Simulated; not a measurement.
The system is LuH2.

```xyz
3
Lattice="0.0000 2.5165 2.5165 2.5165 0.0000 2.5165 2.5165 2.5165 0.0000" Properties=species:S:1:pos:R:3 pbc="T T T"
Lu    0.0000    0.0000    0.0000
H     3.7748    3.7748    3.7748
H     1.2583    1.2583    1.2583
```

Program: an electronic-structure code. Alike in all runs: task band structure; potentials or basis built-in PAW; cell as given; smearing fermi-dirac 0.05 eV. Hardware: 2 threads of AMD EPYC 9R45 96-Core Processor (Zen 5), on a shared host.

Question: Order these runs on this cell by their wall time, lowest first.
A. level r2SCAN; spin SOC, no magnetisation; k mesh 7 × 7 × 7; cutoff (eV) 500; points for each segment of the path 14; mesh quality not flagged
B. level HSE03; spin off; k mesh 5 × 5 × 5; cutoff (eV) 420; points for each segment of the path 4; mesh quality coarse
C. level BLYP; spin off; k mesh 9 × 9 × 9; cutoff (eV) 420; points for each segment of the path 14; mesh quality not flagged

Answer: C (0.82 s), A (8.6 s), B (47 s).

Caveats: some runs use coarse meshes.

Not every run made on this cell is shown here.
